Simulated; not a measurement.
**Ti3In: the effect of functional**

The system is Ti3In.

```
In Ti
1.0
     0.00000    3.32106    3.32106
     3.32106    0.00000    3.32106
     3.32106    3.32106    0.00000
In Ti
1 3
Cartesian
  3.3211 3.3211 3.3211
  1.6605 1.6605 1.6605
  0.0000 0.0000 0.0000
  4.9816 4.9816 4.9816
```

The cell comes from a database or a generator and needn't be the stable form of this composition.

Alike in all runs:

| Quantity | Value |
| --- | --- |
| Program | unnamed code |
| Task | band structure |
| Potentials or basis | all-electron LAPW, scalar-relativistic |
| Cutoff | 213 eV |
| Basis error allowed | 0.002 eV/atom |
| k mesh | 7 × 7 × 7 |
| Occupations | fermi-dirac, width 0.05 eV |
| Spin | no spin polarisation |

One run gave: pressure -2.2 GPa. Which functional did it use?
A. LDA
B. r2SCAN
C. PBEsol

B.

| functional | pressure (GPa) |
| --- | --- |
| PBEsol | -5.3 |
| LDA | -9.1 |
| r2SCAN | -2.2 |

Not every run made on this cell is shown here.

Wall times with 4 atoms in the input: LDA band structure, 22 s; PBEsol band structure, 23 s; r2SCAN band structure, 27 s. They ran on 2 threads of Arm Neoverse N1. The times give a sense of scale, and aren't a controlled comparison. The hosts were shared with other jobs. The program was a development build.
